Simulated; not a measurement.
The system is TaF3.

```
Ta F
1.0
     3.90120    0.00000    0.00000
     0.00000    3.90120    0.00000
     0.00000    0.00000    3.90120
Ta F
1 3
Direct
  0.00000 0.00000 0.00000
  0.00000 0.00000 0.50000
  0.00000 0.50000 0.00000
  0.50000 0.00000 0.00000
```

Below is the output of the program for this cell. Logs are shortened: lines on timing, memory, paths and dates and some standing lists are left out, and cuts for length are marked.

```text
Warning: RAYON_NUM_THREADS=2 ignored (pool sized by the plan → 2); use --threads N
The last accepted step is kept in <dir> (removed where the run ends without a failure and the disk answers)
LAPW: plane waves up to 11.470 Å⁻¹, error target 2.0e-3 eV per atom; small_component_spin mean_spin; F in spheres of 0.810 Å, 9 of its electrons in bands, Dirac shells []; Ta in spheres of 1.082 Å, 45 of its electrons in bands, Dirac shells [] (how accurate: hamiltonian.pseudopotentials.lapw.basis_error, Limitations)
Engine: dft, aarch64-unknown-linux-gnu
Pseudopotentials: kind: all_electron
Pseudopotential: Ta, LAPW, valence charge 45, lapw/all_electron/scalar/gaussian/Ta, Koelling and Harmon's equation, gaussian nucleus
Pseudopotential: F, LAPW, valence charge 9, lapw/all_electron/scalar/gaussian/F, Koelling and Harmon's equation, gaussian nucleus
Functional definition: PBEsol
  exchange = pbesol_x
  correlation = pbesol_c
Crystal: 4 atoms, lattice volume = 59.374 Å³
Basis set: ecut = 501.22828726469277 eV, 1503 PW (Γ), exchange–correlation at level 2
Bands: 44, of which v1, the nominal top of the filled ones, is band 36 counted from 1 (35 counted from 0)
Symmetry: 48 space group operations
Space group: Pm-3m (ITA 221), of the structure as read, at distance tolerance 3.9e-5 Å
k-points: 20 of 343
Non-local potential: Ta, projectors of the file, none
Non-local potential: F, projectors of the file, none
Initial density: superposition of atomic densities (chi_scale 0.1, normalization cell, long waves kept (reshape's long-wave potential 0.01 eV rms))
Initial wavefunctions: plane waves of lowest kinetic energy (no species holds an atomic orbital)
Functional: x = pbesol(κ = 0.804, μ = 0.12345679012345678), c = pbesol(β = 0.046)
iter 1 solved again at ethr=3.12e-3 eV; its pass at ethr=1.00e-1 eV (dr2=2.24e0 eV) is discarded
SCF iter   1: F=—  HF=-432577.800526 eV  |F-HF|=—  |Δ(HF+E_count)|=         —  Δρ=6.36e-2  dr2=2.24e0  ethr=3.12e-3  ⟨swp⟩=2.0  Hψ=5620  notcnv=0
preconditioner: auto → LDOS  [metal: Δε(μ)=0.029 eV  Ē_g=24.002 eV  σ=0.050 eV  W_gap=0.14  n_scr=26 (ndim 8)  ℏωp=32.7 eV  f_vac=0.334  D(μ)=4.43/eV (n_scr^D=56)  β→1.0]
iter 2 solved again at ethr=1.32e-4 eV; its pass at ethr=3.12e-3 eV (dr2=9.47e-2 eV) is discarded
[... 60 lines left out ...]
SCF 5 converged in 2 iterations: F = -432577.054972 eV  dr2 = 5.81e-10
relax step   5: F+E_penalty+E_count = -432577.05497242 eV  Δ(F+E_penalty+E_count) = -2.151e-6 eV  max|allowed force component| = 2.517e-29 eV/Å  Δτ_max = 0.0000 Å  P = -0.000 GPa  Ω = 67.820 Å³  stress off target by 9.74e-5 GPa  SCF on the basis re-selected at this cell (its energy is not comparable with the rows above)  (2 SCF iters)
basis re-selected at this cell: Δ(F+E_penalty+E_count) = -2.151e-6 eV, ΔP = -0.000 GPa vs the last step (what re-selecting the basis moved, after the strain that the cell walked since its last selection, with what the two solves' SCF thresholds leave and, on support functions, any second-order correction that the steps lacked; it is no measure of the basis error at this ecutwfc). This SCF's stress stands 9.74e-5 GPa from its target on what of the cell is left free (relax.cell.stress_tol is 5.00e-2 GPa) and its largest allowed force component is 2.52e-29 eV/Å (relax.f_tol is 1.00e-2 eV/Å): within both
SCF converged after 2 iterations
Free energy (F): -432577.054972 eV
Harris-Foulkes:  -432577.054972 eV  (|F-HF|=2.24e-8)
Internal energy: -432577.018671 eV  (E = F + TS)
E sigma→0 (E₀):  -432577.036822 eV
Entropy (-TS):   -0.036301 eV (-9.075 meV/atom)
Fermi energy:    9.731156 eV
--- Per-component energies (eV) ---
  E_band       = -9883.115671
  E_kinetic    = 481874.819581
  E_xc         = -9319.921271
  E_electrostatic = -905131.916981  (all electrons and nuclei)
  E_smearing   = -0.036301  (= −TS)
  E_closure    = 0.000000  (closes the sum)
  E_atoms      = -432551.258291  (free atoms, spherical and without spin; not in F)
  Σ components = -432577.054972   (vs F -432577.054972, Δ=0.00e0)
  Basis errors (estimates in eV, not in F): energy 9.3e-4 per atom: plane waves 8.3e-4 (5.3e-4 summed), levels above the bands 1.2e-61, relativity 1.8e-8, radial functions 9.5e-5, core shells 1.2e-10; eigenvalues (radial functions only) 5.2e-6; not estimated: angular momenta, meshes, grids; target (lapw.basis_error) 2.0e-3; muffin-tin radii F 0.847 Å, Ta 1.131 Å
--- Forces (eV/Å), atoms counted from 1 ---
  atom   1  Ta     0.00000000     0.00000000    -0.00000000
  atom   2  F      0.00000000     0.00000000    -0.00000000
  atom   3  F     -0.00000000     0.00000000    -0.00000000
  atom   4  F      0.00000000     0.00000000     0.00000000
  max |Σ_I F_I| component: 2.70e-29 eV/Å
--- Stress (GPa, compression-positive) ---
       -0.000097       0.000000      -0.000000
        0.000000      -0.000097       0.000000
       -0.000000       0.000000      -0.000097
  P = ⅓ Tr σ = -0.0001 GPa (-0.001 kbar)
--- Relaxed structure (4 steps of the walk, 4 accepted, 1 SCFs on fresh bases) ---
  F+E_penalty+E_count = -432577.05497242 eV   max|allowed force component| = 2.517e-29 eV/Å   (the final SCF, on the basis selected at the relaxed cell)
  cell:  # Å, volume = 67.8200 Å³
    - [4.0780511062201565, -9.629649721936178e-35, 3.2098832406453924e-35]
    - [-1.1234591342258875e-33, 4.0780511062201565, -5.135813185032629e-34]
    - [3.2098832406453924e-35, -5.135813185032629e-34, 4.0780511062201565]
  atoms:
    - { symbol: Ta, position: [3.2911752698096665e-34, -1.3987494896691356e-34, -1.6455876349048926e-35] }
    - { symbol: F, position: [-1.9747051618859438e-34, -1.069631962688119e-34, 0.49999999999999994] }
    - { symbol: F, position: [-1.9747051618860096e-34, 0.49999999999999994, 8.227938174524277e-35] }
    - { symbol: F, position: [0.49999999999999994, 2.879778361083473e-34, -8.227938174524184e-35] }
```

Q: What input gives this log?

A: Relaxation of cell and atoms with PBEsol, no spin polarisation. The files as run (others can give the same):

input.yaml
```yaml
crystal:
  lattice:
    - [3.9012, 0.0, 0.0]
    - [0.0, 3.9012, 0.0]
    - [0.0, 0.0, 3.9012]
  atoms:
    - { symbol: Ta, position: [0.0, 0.0, 0.0] }
    - { symbol: F, position: [0.0, 0.0, 0.5] }
    - { symbol: F, position: [0.0, 0.5, 0.0] }
    - { symbol: F, position: [0.5, 0.0, 0.0] }
kpoints:
  mp_grid: { grid: [7, 7, 7] }
scf:
  occupations: { method: fermi_dirac, width: 0.05 }
hamiltonian:
  xc: pbesol
  pseudopotentials: { kind: all_electron, lapw: { basis_error: 0.002 } }
output:
  forces: true
  stress: true
relax:
  f_tol: 0.01
  max_steps: 60
  cell: {}
```

Potentials or basis: all-electron LAPW, scalar-relativistic.
Run with:
```sh
$ dft run input.yaml --threads 2 --pin off --max-ram 8192MiB --backend cpu --events-out ev --progress --plain --runs-dir out
```

Cost: the PBEsol cell relaxation behind this (4 atoms in its input) took 56 s of wall time on 2 threads of Arm Neoverse V1, with a peak memory of 0.47 GiB. The host was shared with other jobs. The program was a development build.
